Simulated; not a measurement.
# LiIn: frozen-core PAW against all-electron methods

```
CELL_PARAMETERS angstrom
0.00000 3.39300 3.32514
3.39300 0.00000 3.32514
3.39300 3.39300 0.00000
ATOMIC_POSITIONS crystal
Li 0.00000 0.00000 0.00000
Li 0.25000 0.25000 0.25000
In 0.50000 0.50000 0.50000
In 0.75000 0.75000 0.75000
```

Atom numbers follow the list: Li1, Li2, In3, In4.

The cell is COD entry 1539527, as deposited and not checked against the literature; nothing was relaxed. It is an old determination, and later ones may differ. The listed cell was then made from it by scaling, straining or moving an atom.

No spin–orbit coupling, which matters for the heavy atoms here.

All numbers are computed: DFT, PBEsol, PAW with the program's default frozen-core files, scalar-relativistic; DFT, PBEsol, all-electron LAPW, scalar-relativistic.

For PAW: a Γ-centred 9×9×9 k mesh, Fermi–Dirac smearing of 0.03 eV, cutoff 420 eV, no spin polarisation; the PAW files were made with PBE, and the program remakes their frozen cores for this functional. LAPW targets a basis error of 1 meV/atom. The runs share mesh, smearing and spin set-up. Plane-wave (PAW) pressures include the program's estimate of the Pulay term.

Stress and pressure are positive in compression.

PAW results:

```json
{"quantity": "pressure (GPa)", "PAW": "0.67"}
{"quantity": "stress xx (GPa)", "PAW": "0.73"}
{"quantity": "stress zz (GPa)", "PAW": "0.54"}
```

Problem. What does full-potential LAPW give for the same quantities?

Solution. 
| quantity | LAPW |
| --- | --- |
| pressure (GPa) | 0.67 |
| stress xx (GPa) | 0.74 |
| stress zz (GPa) | 0.55 |

Timing: of two timed runs behind this (inputs of 4 atoms), the shorter took 7.1 s of wall time and the longer 30 s, on one thread of Intel Xeon Platinum 8488C (Sapphire Rapids). Launch command: `dft run input.yaml --threads 1 --pin off --max-ram 4096MiB --backend cpu --events-out ev --progress --plain --runs-dir out`. The hosts were shared, so the times are rough. The program was a development build.
